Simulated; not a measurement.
Li₂CuO₂ (Immm): does the start matter?

Level of theory: PBEsol+U, U = 7.0 eV, J = 0.5 eV (Liechtenstein form) on Cu d, fully localised double counting, scalar-relativistic datasets, 420 eV, PAW set soft_2 (made for PBE), 8×8×8 mesh, Gaussian smearing of 0.05 eV; plane-wave PAW code unnamed.

```
Li Cu O
1.0
    -1.43011    1.82724    4.68870
     1.43011   -1.82724    4.68870
     1.43011    1.82724   -4.68870
Li Cu O
2 1 2
Direct
  0.78690 0.28690 0.50000
  0.21310 0.71310 0.50000
  0.50000 0.00000 0.50000
  0.35770 0.35770 0.00000
  0.64230 0.64230 0.00000
```

The structure is that of a cell as deposited in COD, unrelaxed.

Cell and atoms stay fixed, and the cell was started in 11 ways, without spin–orbit coupling. The starts were built for 9 d electrons on Cu, a formal count that the converged states needn't keep. Starting moments of the plain starts: Cu3 1.00 μB (atoms counted from 1).

Task: How many distinct unconstrained states are reached, over what range, and what is the lowest like? The starts that converged:
- ferromagnetic start, free, natural orbitals of the symmetric run filled by rank
- total moment locked at zero, no site moments, 0.00 μB per cell (constrained)
- no spin polarisation
- total moment held at first, then free, 0.50 μB per cell
- ferromagnetic start, free, symmetry kept, no search
- total moment locked, 0.75 μB per cell (constrained)
- ferromagnetic start, free, default search
- site moments held at Cu3 0.63 μB (constrained)
- total moment locked, 0.90 μB per cell (constrained)
- total moment locked, 0.50 μB per cell (constrained)
- site moments held at Cu3 0.48 μB (constrained)

Result: 1 distinct free state (told apart by 2 meV/atom, or by moments or gap). The lowest has a gap of 0.94 eV and a whole-number cell moment of 1 μB, as a collinear insulator must have; it came from: ferromagnetic start, free, natural orbitals of the symmetric run filled by rank; total moment held at first, then free, 0.50 μB per cell; ferromagnetic start, free, symmetry kept, no search; ferromagnetic start, free, default search.

Energies count from the lowest free state found; constrained states (a lock kept on the moments, or spin off) can lie above or below free ones. A natural orbital (eigenvector of a shell's occupation matrix) is counted as filled above 0.75 (0.9 in a metal) and as partly filled from 0.35 up to that; ↑ and ↓ are the spin channels.

| state | reached from | ΔE (meV/atom) | gap (eV) | P (GPa) | cell spin moment (μB) | site spin moments (μB) | shell filling | Hubbard energy (eV/cell) | flags |
| --- | --- | --- | --- | --- | --- | --- | --- | --- | --- |
| 1 | ferromagnetic start, free, natural orbitals of the symmetric run filled by rank; total moment held at first, then free, 0.50 μB per cell; ferromagnetic start, free, symmetry kept, no search; 1 more | 0.0 | 0.94 | -0.4 | 1.00 | Cu 0.60; O 0.18 | Cu 5↑ 4↓(+1 partly), 9.38 e | 0.99 | – |
| 2 | site moments held at Cu3 0.63 μB (constrained) | 0.5 | 1.09 | – | 1.00 | Cu 0.63; O 0.17 | Cu 5↑ 4↓(+1 partly), 9.37 e | 0.98 | – |
| 3 | site moments held at Cu3 0.48 μB (constrained) | 7.8 | 0.29 | – | 1.00 | Cu 0.48; O 0.22 | Cu 5↑ 4↓(+1 partly), 9.45 e | 1.01 | – |
| 4 | total moment locked, 0.90 μB per cell (constrained) | 10.7 | metal | -0.2 | 0.90 | Cu 0.55; O 0.16 | Cu 5↑ 4↓(+1 partly), 9.41 e | 1.03 | – |
| 5 | total moment locked, 0.75 μB per cell (constrained) | 29.2 | metal | 0.1 | 0.75 | Cu 0.48; O 0.12 | Cu 5↑ 4↓(+1 partly), 9.45 e | 1.08 | – |
| 6 | total moment locked, 0.50 μB per cell (constrained) | 59.7 | metal | 0.5 | 0.50 | Cu 0.34; O 0.07 | Cu 5↑ 4↓(+1 partly), 9.50 e | 1.15 | – |
| 7 | total moment locked at zero, no site moments, 0.00 μB per cell (constrained) | 87.9 | metal | 0.7 | 0.00 | under 0.05 | Cu 4↑(+1 partly) 4↓(+1 partly), 9.56 e | 1.22 | – |
| 8 | no spin polarisation | 87.9 | metal | 0.7 | 0.00 | under 0.05 | Cu 4 filled, 1 partly in each spin, 9.56 e | 1.22 | – |

Natural occupations of the lowest free state (state 1): Cu3 spin up: 0.98 0.99 1.00 1.00 1.00; Cu3 spin down: 0.44 0.98 1.00 1.00 1.00. Since all bands are wholly filled or empty, the fractional occupations (0.44) come from mixing of the shell with the neighbours' orbitals (covalency), not from partly filled bands.

All 4 free starts end within 3 meV/atom of the lowest, so here the result hardly hangs on the start.

With one Cu ion in the cell, Cu moments can't oppose each other.

In the lowest free state the fixed cell carries forces up to 0.21 eV/Å; relaxing would change energies and could change the order of close states.

A still lower state can't be excluded. For metallic states the mesh is coarse, so energy differences carry some meV/atom. The cell holds one Cu ion, so the antiparallel Cu order, through which DFT+U opens the gap of many cuprates, can't form in it. U is one value of a scan, not fitted to this compound, so the states needn't resemble the real material's. Stress under a held lock on site moments or directions isn't converged. Gaps are Kohn–Sham gaps over the k-mesh alone and may be smaller between its points.

Time and hardware: 11 timed runs behind this (inputs of 5 atoms) took 2.8 to 12 s of wall time each (median 8.2 s), on 4 threads of Arm Neoverse V2. Launch command: `dft run input.yaml --threads 4 --pin off --max-ram 6144MiB --backend cpu --events-out ev --progress --plain --runs-dir out`. The hosts were shared, and the program was a development build.
